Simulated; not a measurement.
**Does KCdCl3 in Pm-3m form from CdCl2 and KCl?**

Plane-wave DFT with scalar-relativistic PAW potentials, cutoff 420 eV, Γ-centred meshes chosen by cell and gap, Gaussian smearing with energies taken to zero width. Every cell was relaxed (cell and atoms) in a run of its own, within the symmetry of its start. Functional: PBE.

The ternary relaxed to Pm-3m, 5 atoms in the computed cell, a = 5.249 Å; sites (symmetry × multiplicity) K m-3m × 1, Cd m-3m × 1, Cl 4/mm.m × 3.

Total energies hold large constants for each element; a whole number of eV per atom of each element is taken off below, which cancels in a balanced reaction.

```csv
compound,lowest structure computed,structures tried,V (Å³/atom),gap on mesh (eV),"E (eV per formula unit, common shift removed)"
KCdCl3,Pm-3m,1,28.92,1.81,-8.8435
CdCl2,R-3m,3,29.75,3.65,-4.7705
KCl,Fm-3m,5,32.43,5.05,-4.2261
```

**Question.** Balance the reaction and work out its energy at 0 K.

**Answer.** The balance is CdCl2 + KCl → KCdCl3. ΔE = 0.153 eV per formula unit, 31 meV/atom, and the volume changes by -6.2 %. This form of the ternary lies above these binaries, so at 0 K it is at best metastable, by at least this much: a few tens of meV per atom are within reach of entropy at synthesis temperatures (k_BT is 86 meV at 1000 K), though mixing entropy favours a disordered solid solution, not this ordered cell. The ternary is denser, so pressure favours it: ΔE/ΔV with rigid cells gives about 3 GPa, a scale only, since the binaries may first turn into denser forms of their own. Against the elements it is bound by 1.45 eV/atom, 48 times the size of this reaction energy: the binaries together are bound more strongly still, and stability is decided by the small difference. A lower form of a binary that wasn't tried would raise the value, and a lower form of the ternary would lower it.

Each cell of CdCl2 holds layers, and where no dispersion correction was added their binding is poorly described.

Time and hardware: 6 timed runs behind this took 1.5 to 11 s of wall time each (median 5.6 s), on 1 to 4 threads of Arm Neoverse V1 or Arm Neoverse V2 (where recorded). Some hosts were shared with other jobs. The program was a development build.
